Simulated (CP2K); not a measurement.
# C (Fd-3m) in CP2K: convergence with k mesh

Aim: find how far k mesh must go before the results for C settle, at PBE. This setting moves, with any that are tied to it; all else stays.

Everything below comes from runs of CP2K 2026.2. Logs are shortened: lines on timing, memory, paths and dates and some standing lists are left out, and cuts for length are marked.

## 1. The crystal as given

Symmetry: Fd-3m, No. 227, cubic system. Conventional cell: a = 3.567 Å, b = 3.567 Å, c = 3.567 Å, α = 90.00°, β = 90.00°, γ = 90.00°. C (site symmetry -43m) has 4 C at 1.54 Å as nearest neighbours.

This isn't the form of C at room conditions, which is graphite.

## 2. With k mesh 4 × 4 × 4

Contents of c_converge.inp:

```
&GLOBAL
  PROJECT c_converge
  RUN_TYPE ENERGY_FORCE
  PRINT_LEVEL LOW
&END GLOBAL
&FORCE_EVAL
  METHOD QS
  STRESS_TENSOR ANALYTICAL
  &DFT
    BASIS_SET_FILE_NAME BASIS_MOLOPT_UZH
    POTENTIAL_FILE_NAME POTENTIAL_UZH
    &MGRID
      CUTOFF 450
      REL_CUTOFF 60
      NGRIDS 4
    &END MGRID
    &QS
      METHOD GPW
      EPS_DEFAULT 1.0E-9
    &END QS
    &KPOINTS
      SCHEME MONKHORST-PACK 4 4 4
      GAMMA_CENTERED T
      SYMMETRY T
      SYMMETRY_BACKEND SPGLIB
    &END KPOINTS
    &SCF
      SCF_GUESS ATOMIC
      EPS_SCF 1.0E-6
      MAX_SCF 100
      ADDED_MOS 10
      CHOLESKY OFF
      EPS_EIGVAL 1.0E-7
      &DIAGONALIZATION ON
        ALGORITHM STANDARD
      &END DIAGONALIZATION
      &MIXING ON
        METHOD BROYDEN_MIXING
        ALPHA 0.4
        BETA 1.5
        NBUFFER 8
      &END MIXING
      &SMEAR ON
        METHOD FERMI_DIRAC
        ELECTRONIC_TEMPERATURE [K] 300.557
      &END SMEAR
    &END SCF
    &XC
      &XC_FUNCTIONAL PBE
      &END XC_FUNCTIONAL
    &END XC
    &PRINT
      &KPOINTS ON
      &END KPOINTS
      &MULLIKEN ON
      &END MULLIKEN
      &MO ON
        ENERGIES T
        OCCUPATION_NUMBERS T
        &EACH
          QS_SCF 0
        &END EACH
        ADD_LAST NUMERIC
      &END MO
    &END PRINT
  &END DFT
  &SUBSYS
    &CELL
      ABC 2.5220660407 2.5220660408 2.5220660407
      ALPHA_BETA_GAMMA 59.9999999986 59.9999999991 59.9999999994
      PERIODIC XYZ
    &END CELL
    &COORD
      SCALED
      C   0.7500000000 0.7500000000 0.7500000000
      C   0.5000000000 0.5000000000 0.5000000000
    &END COORD
    &KIND C
      BASIS_SET TZVP-MOLOPT-PBE-GTH-q4
      POTENTIAL GTH-PBE-q4
    &END KIND
    &PRINT
      &ATOMIC_COORDINATES ON
      &END ATOMIC_COORDINATES
      &CELL ON
      &END CELL
    &END PRINT
  &END SUBSYS
  &PRINT
    &FORCES ON
    &END FORCES
    &STRESS_TENSOR ON
    &END STRESS_TENSOR
  &END PRINT
&END FORCE_EVAL
```

Potentials or basis: POTENTIAL_UZH C GTH-PBE-q4; TZVP-MOLOPT-PBE-GTH basis.

On the command line:

```console
$ OMP_NUM_THREADS=1 cp2k.psmp -i c_converge.inp -o c_converge.out
```

c_converge.out:

```text

 CP2K| version string:                                       CP2K version 2026.2
 CP2K| Input file name                                            c_converge.inp

 GLOBAL| Force Environment number                                              1
 GLOBAL| Basis set file name                                    BASIS_MOLOPT_UZH
 GLOBAL| Potential file name                                       POTENTIAL_UZH
 GLOBAL| MM Potential file name                                     MM_POTENTIAL
 GLOBAL| Coordinate file name                                      __STD_INPUT__
 GLOBAL| Method name                                                        CP2K
 GLOBAL| Project name                                                 c_converge
 GLOBAL| Run type                                                   ENERGY_FORCE
 GLOBAL| FFT library                                                       FFTW3
[... 8 lines left out ...]
 GLOBAL| CPU model name                                                  UNKNOWN

 CELL| Volume [angstrom^3]:                                            11.343690
 CELL| Vector a [angstrom]:       2.522     0.000     0.000   |a| =     2.522066
 CELL| Vector b [angstrom]:       1.261     2.184     0.000   |b| =     2.522066
 CELL| Vector c [angstrom]:       1.261     0.728     2.059   |c| =     2.522066
 CELL| Angle (b,c), alpha [degree]:                                    60.000000
 CELL| Angle (a,c), beta  [degree]:                                    60.000000
 CELL| Angle (a,b), gamma [degree]:                                    60.000000
 CELL| Numerically orthorhombic:                                              NO
 CELL| Periodicity                                                           XYZ

 CELL_REF| Volume [angstrom^3]:                                        11.343690
 CELL_REF| Vector a [angstrom     2.522     0.000     0.000   |a| =     2.522066
 CELL_REF| Vector b [angstrom     1.261     2.184     0.000   |b| =     2.522066
 CELL_REF| Vector c [angstrom     1.261     0.728     2.059   |c| =     2.522066
 CELL_REF| Angle (b,c), alpha [degree]:                                60.000000
 CELL_REF| Angle (a,c), beta  [degree]:                                60.000000
 CELL_REF| Angle (a,b), gamma [degree]:                                60.000000
 CELL_REF| Numerically orthorhombic:                                          NO
 CELL_REF| Periodicity                                                       XYZ
[... 9 lines left out ...]
 TOTAL NUMBERS AND MAXIMUM NUMBERS

  Total number of            - Atomic kinds:                                   1
                             - Atoms:                                          2
                             - Shell sets:                                     2
                             - Shells:                                        14
                             - Primitive Cartesian functions:                 10
                             - Cartesian basis functions:                     36
                             - Spherical basis functions:                     34

  Maximum angular momentum of- Orbital basis functions:                        2
                             - Local part of the GTH pseudopotential:          2
                             - Non-local part of the GTH pseudopotential:      0

 MODULE QUICKSTEP: ATOMIC COORDINATES IN ANGSTROM

[... 73 lines left out ...]
    10 Broy./Diag. 0.40E+00    1.6     0.00000008       -11.3749108165 -3.13E-06

  *** SCF run converged in    10 steps ***

  Electronic density on regular grids:         -7.9999999974        0.0000000026
  Core density on regular grids:                7.9999999944       -0.0000000056
  Total charge density on r-space grids:       -0.0000000030
  Total charge density g-space grids:          -0.0000000030

  Overlap energy of the core charge distribution:               0.00000002388607
  Self energy of the core charge distribution:                -26.66343361667065
  Core Hamiltonian energy:                                      8.46100368680042
  Hartree energy:                                              10.38714464781418
  Exchange-correlation energy:                                 -3.55962555832581
  Electronic entropic energy:                                  -0.00000000000000
  Fermi energy:                                                 0.50378375141069

  Total energy:                                               -11.37491081649579
  Total energy (extrapolated to T->0):                        -11.37491081649579

 MO| EIGENVALUES AND OCCUPATION NUMBERS FOR K POINT 1
 MO|
 MO|  Index      Eigenvalue [a.u.]        Eigenvalue [eV]             Occupation
 MO|      1              -0.310039              -8.436591               2.000000
 MO|      2               0.174888               4.758944               2.000000
 MO|      3               0.353051               9.606993               2.000000
 MO|      4               0.353051               9.606995               2.000000
 MO|      5               0.710556              19.335216               0.000000
 MO|      6               0.710557              19.335230               0.000000
 MO|      7               0.726056              19.756988               0.000000
 MO|      8               0.980523              26.681388               0.000000
 MO|      9               1.211991              32.979949               0.000000
 MO|     10               1.496512              40.722173               0.000000
 MO|     11               1.496515              40.722243               0.000000
 MO|     12               1.675906              45.603713               0.000000
 MO|     13               2.300528              62.600537               0.000000
[... 137 lines left out ...]
 MO|      4               0.184735               5.026891               2.000000
 MO|      5               0.611826              16.648633               0.000000
 MO|      6               0.611827              16.648646               0.000000
 MO|      7               1.038905              28.270037               0.000000
 MO|      8               1.038905              28.270037               0.000000
 MO|      9               1.304830              35.506242               0.000000
 MO|     10               1.304833              35.506307               0.000000
 MO|     11               1.836685              49.978728               0.000000
 MO|     12               1.836685              49.978729               0.000000
 MO|     13               2.418038              65.798167               0.000000
 MO|     14               2.418038              65.798167               0.000000
 MO| Sum:                                                               8.000000
 MO| E(Fermi):            0.503784 a.u.         13.708653 eV
 MO| Band gap:            0.427091 a.u.         11.621743 eV

 !-----------------------------------------------------------------------------!
                     Mulliken Population Analysis

 #  Atom  Element  Kind  Atomic population                           Net charge
       1     C        1          4.000000                             -0.000000
       2     C        1          4.000000                             -0.000000
 # Total charge                              8.000000                 -0.000000

 !-----------------------------------------------------------------------------!

 ENERGY| Total FORCE_EVAL ( QS ) energy [hartree]            -11.374909969830609

 FORCES| Atomic forces [hartree/bohr]
 FORCES|   Atom     x               y               z               |f|
 FORCES|      1  5.04951102E-08  8.91832723E-08  4.01100999E-08   1.10055587E-07
 FORCES|      2 -5.04951074E-08 -8.91832662E-08 -4.01100929E-08   1.10055579E-07
 FORCES| Sum     2.76822607E-15  6.08912758E-15  6.96630516E-15
 FORCES| Total atomic force                                       9.65763728E-15

 STRESS| Analytical stress tensor [bar]
 STRESS|                        x                   y                   z
 STRESS|      x        4.85857800872E+04   2.70574867020E-01  -4.23508621297E-01
 STRESS|      y        2.70574867020E-01   4.85863514183E+04   4.69180727720E-03
 STRESS|      z       -4.23508621297E-01   4.69180727720E-03   4.85860252512E+04
 STRESS| 1/3 Trace                                             4.85860522523E+04
 STRESS| Determinant                                           1.14692452278E+14

 STRESS| Eigenvectors and eigenvalues of the analytical stress tensor [bar]
 STRESS|                        1                   2                   3
 STRESS| Eigenvalues   4.85854093130E+04   4.85862165093E+04   4.85865309345E+04
 STRESS|      x           0.800566379954     -0.318982869518      0.507290252461
 STRESS|      y          -0.232674718558      0.614665949870      0.753689754086
 STRESS|      z           0.552228165373      0.721412294755     -0.417861644979
```

Wall time 20 s (1 thread of Arm Neoverse V1, shared host); peak memory 0.21 GiB.

Results:

* Free energy: -309.5270 eV
* Pressure: 4.9 GPa
* Band gap on the k mesh: 4.71 eV, indirect (least direct gap 5.68 eV)

## 3. With k mesh 5 × 5 × 5

c_converge.inp, as its differences from that of step 2:

```diff
@@ -21,3 +21,3 @@
     &KPOINTS
-      SCHEME MONKHORST-PACK 4 4 4
+      SCHEME MONKHORST-PACK 5 5 5
       GAMMA_CENTERED T
```

Potentials or basis: POTENTIAL_UZH C GTH-PBE-q4; TZVP-MOLOPT-PBE-GTH basis.

On the command line:

```console
$ OMP_NUM_THREADS=1 cp2k.psmp -i c_converge.inp -o c_converge.out
```

It took 21 s on 1 thread of Arm Neoverse V1, shared host; peak memory 0.21 GiB.

Results:

* Free energy: -309.6232 eV
* Pressure: 4.1 GPa
* Band gap on the k mesh: 4.59 eV, indirect (least direct gap 5.69 eV)

## 4. With k mesh 6 × 6 × 6

c_converge.inp, as its differences from that of step 3:

```diff
@@ -21,3 +21,3 @@
     &KPOINTS
-      SCHEME MONKHORST-PACK 5 5 5
+      SCHEME MONKHORST-PACK 6 6 6
       GAMMA_CENTERED T
```

On the command line:

```console
$ OMP_NUM_THREADS=1 cp2k.psmp -i c_converge.inp -o c_converge.out
```

Wall time 22 s (1 thread of Arm Neoverse V1, shared host); peak memory 0.21 GiB.

Results:

```
Free energy            : -309.6469 eV
Pressure               : 3.9 GPa
Band gap on the k mesh : 4.51 eV, indirect (least direct gap 5.69 eV)
```

## 5. With k mesh 7 × 7 × 7

c_converge.inp, as its differences from that of step 4:

```diff
@@ -21,3 +21,3 @@
     &KPOINTS
-      SCHEME MONKHORST-PACK 6 6 6
+      SCHEME MONKHORST-PACK 7 7 7
       GAMMA_CENTERED T
```

On the command line:

```console
$ OMP_NUM_THREADS=1 cp2k.psmp -i c_converge.inp -o c_converge.out
```

Wall time 24 s (1 thread of Arm Neoverse V1, shared host); peak memory 0.21 GiB.

What came out:

```yaml
Free_energy: -309.6532 eV
Pressure: 3.8 GPa
Band_gap_on_the_k_mesh: 4.59 eV, indirect (least direct gap 5.69 eV)
```

## 6. With k mesh 9 × 9 × 9

c_converge.inp, as its differences from that of step 5:

```diff
@@ -21,3 +21,3 @@
     &KPOINTS
-      SCHEME MONKHORST-PACK 7 7 7
+      SCHEME MONKHORST-PACK 9 9 9
       GAMMA_CENTERED T
```

Potentials or basis: POTENTIAL_UZH C GTH-PBE-q4; TZVP-MOLOPT-PBE-GTH basis.

On the command line:

```console
$ OMP_NUM_THREADS=1 cp2k.psmp -i c_converge.inp -o c_converge.out
```

Wall time 30 s (1 thread of Arm Neoverse V1, shared host); peak memory 0.21 GiB.

Results:

* Free energy: -309.6554 eV
* Pressure: 3.8 GPa
* Band gap on the k mesh: 4.51 eV, indirect (least direct gap 5.69 eV)

## 7. With k mesh 11 × 11 × 11

c_converge.inp, as its differences from that of step 6:

```diff
@@ -21,3 +21,3 @@
     &KPOINTS
-      SCHEME MONKHORST-PACK 9 9 9
+      SCHEME MONKHORST-PACK 11 11 11
       GAMMA_CENTERED T
```

On the command line:

```console
$ OMP_NUM_THREADS=1 cp2k.psmp -i c_converge.inp -o c_converge.out
```

Run time: 39 s. Hardware: 1 thread of Arm Neoverse V1, shared host; peak memory 0.21 GiB.

It converged, with:

| Property | Result |
| --- | --- |
| Free energy | -309.6556 eV |
| Pressure | 3.8 GPa |
| Band gap on the k mesh | 4.52 eV, indirect (least direct gap 5.69 eV) |

## 8. With k mesh 13 × 13 × 13

c_converge.inp, as its differences from that of step 7:

```diff
@@ -21,3 +21,3 @@
     &KPOINTS
-      SCHEME MONKHORST-PACK 11 11 11
+      SCHEME MONKHORST-PACK 13 13 13
       GAMMA_CENTERED T
```

On the command line:

```console
$ OMP_NUM_THREADS=1 cp2k.psmp -i c_converge.inp -o c_converge.out
```

Wall time 51 s (1 thread of Arm Neoverse V1, shared host); peak memory 0.21 GiB.

It converged, with:

* Free energy: -309.6556 eV
* Pressure: 3.8 GPa
* Band gap on the k mesh: 4.54 eV, indirect (least direct gap 5.69 eV)

## 9. With k mesh 16 × 16 × 16

c_converge.inp, as its differences from that of step 8:

```diff
@@ -21,3 +21,3 @@
     &KPOINTS
-      SCHEME MONKHORST-PACK 13 13 13
+      SCHEME MONKHORST-PACK 16 16 16
       GAMMA_CENTERED T
```

Potentials or basis: POTENTIAL_UZH C GTH-PBE-q4; TZVP-MOLOPT-PBE-GTH basis.

On the command line:

```console
$ OMP_NUM_THREADS=1 cp2k.psmp -i c_converge.inp -o c_converge.out
```

Wall time 77 s (1 thread of Arm Neoverse V1, shared host); peak memory 0.22 GiB.

The run converged. Its results:

```yaml
Free_energy: -309.6556 eV
Pressure: 3.8 GPa
Band_gap_on_the_k_mesh: 4.53 eV, indirect (least direct gap 5.69 eV)
```

## 10. The series at a glance

| k mesh | energy less the tightest run, at zero smearing (meV/atom) | pressure (GPa) | gap on the mesh (eV) | SCF cycles | CPU time (s) | peak memory (GiB) |
| --- | --- | --- | --- | --- | --- | --- |
| 4 × 4 × 4 | 64.30 | 4.86 | 4.707 | 10 | 20 | 0.21 |
| 5 × 5 × 5 | 16.19 | 4.06 | 4.593 | 10 | 21 | 0.21 |
| 6 × 6 × 6 | 4.37 | 3.88 | 4.512 | 10 | 22 | 0.21 |
| 7 × 7 × 7 | 1.24 | 3.83 | 4.595 | 10 | 24 | 0.21 |
| 9 × 9 × 9 | 0.11 | 3.82 | 4.513 | 10 | 30 | 0.21 |
| 11 × 11 × 11 | 0.01 | 3.82 | 4.519 | 10 | 39 | 0.21 |
| 13 × 13 × 13 | 0.00 | 3.82 | 4.544 | 10 | 51 | 0.21 |
| 16 × 16 × 16 | 0.00 | 3.82 | 4.534 | 10 | 77 | 0.22 |

Against the tightest run, the energy stays within 1 meV/atom from 9 × 9 × 9 on; the pressure stays within 0.1 GPa from 6 × 6 × 6 on. Not settled before the last step: the gap on the mesh (to 0.01 eV). Meshes of other sizes hit other points, so gaps and Fermi surfaces needn't settle smoothly. The tightest run that finished is the yardstick and may itself not be fully converged.

Caveats: the basis of atomic orbitals isn't converged, which shifts pressures, moduli and gaps.
